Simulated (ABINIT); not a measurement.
Write the native input for ABINIT 10.8.3 (patched build) that does the following.

```
Task                : single point
Functional          : PBE
Potentials or basis : JTH PAW PBE v2.0
Cutoff              : 599 eV
k mesh              : 6 × 6 × 8
Occupations         : fermi-dirac, width 0.05 eV
Spin                : collinear spin, ferromagnetic start
Starting moments    : [3.0, 0.0, 0.0] μB
Fine-grid cutoff    : 1197.3 eV
```

The system is NdCd2.

```
Nd Cd
1.0
     5.52389    0.00000    0.00000
    -2.76195    4.78383    0.00000
     0.00000    0.00000    3.42024
Nd Cd
1 2
Direct
  0.00000 0.00000 0.00000
  0.66667 0.33333 0.04850
  0.33333 0.66667 0.95150
```

The cell comes from a database or a generator and needn't be the stable form of this composition.

One way to write it, as run:

run.abi

```
pp_dirpath "./"
pseudos "Nd.GGA_PBE-JTH.xml, Cd.GGA_PBE-JTH.xml"

acell 5.5238920867 5.5238920868 3.420245 Angstrom
rprim
     1.0000000000     0.0000000000     0.0000000000
    -0.5000000000     0.8660254038     0.0000000000
     0.0000000000     0.0000000000     1.0000000000
ntypat 2
znucl 60 48
natom 3
typat 1 2 2
xcart
     0.0000000000     0.0000000000     0.0000000000
     2.7619460436     1.5946102915     0.1658887230
    -0.0000000003     3.1892205834     3.2543562770 Angstrom

ecut 22.0
pawecutdg 44.0
pawxcdev 0

kptopt 1
ngkpt 6 6 8
nshiftk 1
shiftk 0.0 0.0 0.0

ixc 11

nband 27
occopt 3
tsmear 0.00183747

nsppol 2
spinat
     0.0000000000     0.0000000000     3.0000000000
     0.0000000000     0.0000000000     0.0000000000
     0.0000000000     0.0000000000     0.0000000000

nstep 100
tolvrs 1.0e-9

iomode 3
prtwf 0
prtden 0
prteig 0
prtebands 0
enunit 2
```

Potentials or basis: JTH PAW PBE v2.0.

The run is started by

```sh
$ abinit run.abi > log 2>&1
```

Results of the run:

```
Pressure                                              : -0.1 GPa
Largest force                                         : 0.051 eV/Å
Band gap on the k mesh                                : none (metal or under the smearing width)
Net moment                                            : 4.04 μB per cell
Site moments                                          : Nd +3.54; Cd +0.00 μB
Valence electrons inside the program's atomic spheres : Nd 11.30; Cd 10.45
```

Caveat: the magnetic or orbital state may not be the lowest; spin-orbit coupling is left out, which moves the levels of the heavy elements; without U or exact exchange the f levels are misplaced, which can close gaps and shift moments and volumes.

Wall time 28 min on 1 thread of Arm Neoverse V2, with other jobs on the host, peak memory 0.38 GiB.
